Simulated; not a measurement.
EuRhGe₃

**What was measured.** “Magnetic properties and complex magnetic phase diagram in non centrosymmetric EuRhGe3 and EuIrGe3 single crystals”, 2015, arxiv:1503.00936 reports, for a powder of EuRhGe3: lattice constant a 4.407 ± 0.003 Å; lattice constant c 10.068 ± 0.007 Å.

Level of theory: DFT, PBE+U (U_eff = 6 eV on Eu 4f), scalar-relativistic, collinear spin; plane waves to 420 eV with PAW datasets, Γ-centred 8×8×8 mesh, 0.05 eV Gaussian smearing. The datasets are the program's generated set soft_2.

```yaml
crystal:
  lattice:
    - [-2.23162, 2.23162, 5.09801]
    - [2.23162, -2.23162, 5.09801]
    - [2.23162, 2.23162, -5.09801]
  atoms:
    - { symbol: Eu, position: [0.99982, 0.99982, 0.00000] }
    - { symbol: Ge, position: [0.24519, 0.74519, 0.50000] }
    - { symbol: Ge, position: [0.74519, 0.24519, 0.50000] }
    - { symbol: Ge, position: [0.58651, 0.58651, 0.00000] }
    - { symbol: Rh, position: [0.34910, 0.34910, 0.00000] }
```

The chain of runs began from a structure of the Materials Project database, expanded in volume; all values here are this work's own. Such entries can be computed or ordered models and not known phases.

Magnetic state: ferromagnetic, site spin moments Eu 6.91 μB.

The geometry was relaxed with PBE+U and stays fixed; the gap of the first row includes a band path, the others are on their meshes. A negative pressure means that the level wants a smaller cell.

```
                        level  k-mesh  gap (eV)  P (GPa)  largest spin moment (μB)  f electrons (Löwdin)
PBE+U (U_eff = 6 eV on Eu 4f)   8×8×8     metal      0.0                      6.91                  6.97
PBE+U (U_eff = 1 eV on Eu 4f)   8×8×8     metal     -1.2                      6.76                  6.84
```

Task: Give the gap, the largest spin moment and the pressure for PBE+U (U_eff = 5 eV on Eu 4f) (8×8×8).

Result: Gap zero (metallic), pressure -0.2 GPa, largest spin moment 6.89 μB.

**Reading the ladder.**

To first order a pressure P at this geometry moves the equilibrium volume by ΔV/V ≈ P/B0, with B0 = 82 GPa from PBE+U's equation of state: PBE+U (U_eff = 1 eV on Eu 4f) −1.17/81.7 = −1.4 %, about 20.0 Å³/atom (from 20.31). These are estimates, not relaxations.

From U = 1 to 6 eV on Eu the pressure goes from -1.2 to 0.0 GPa, the crystal stays metallic, and the largest spin moment goes from 6.76 to 6.91 μB. A larger U localises the open shell and takes it out of the bonding, so the cell wants to grow.

**Against experiment.** Measured lattice constant a of EuRhGe3: 4.407 Å (powder; “Magnetic properties and complex magnetic phase diagram in non centrosymmetric EuRhGe3 and EuIrGe3 single crystals”, 2015, arxiv:1503.00936). This calculation gives 4.463 Å (+1.3 %). Against the measured lattice constant c of EuRhGe3, 10.068 Å (powder; “Magnetic properties and complex magnetic phase diagram in non centrosymmetric EuRhGe3 and EuIrGe3 single crystals”, 2015, arxiv:1503.00936), the calculated 10.196 Å is off by +1.3 %. The calculation is for a static lattice, without zero-point motion or thermal expansion.

No row holds spin–orbit coupling, which matters for elements this heavy.

The run wasn't fully tested for a lower electronic state. No antiparallel order was tried.

Pressures are a third of the stress tensor's trace.

Time and hardware: 10 of the runs behind this (inputs of 5 atoms) needed 21 s to 2 min of wall time each (median 97 s), on 4 threads of Arm Neoverse V2. For example: PBE+U single point (2 runs), 21 to 33 s each; PBE+U fixed-volume relaxation (7 runs), 88 s to 1.8 min each. Launch command: `dft run input.yaml --threads 4 --pin off --max-ram 7168MiB --backend cpu --events-out ev --progress --plain --runs-dir out`. The times give a sense of scale, and aren't a controlled comparison. The hosts were shared, and the program was a development build.
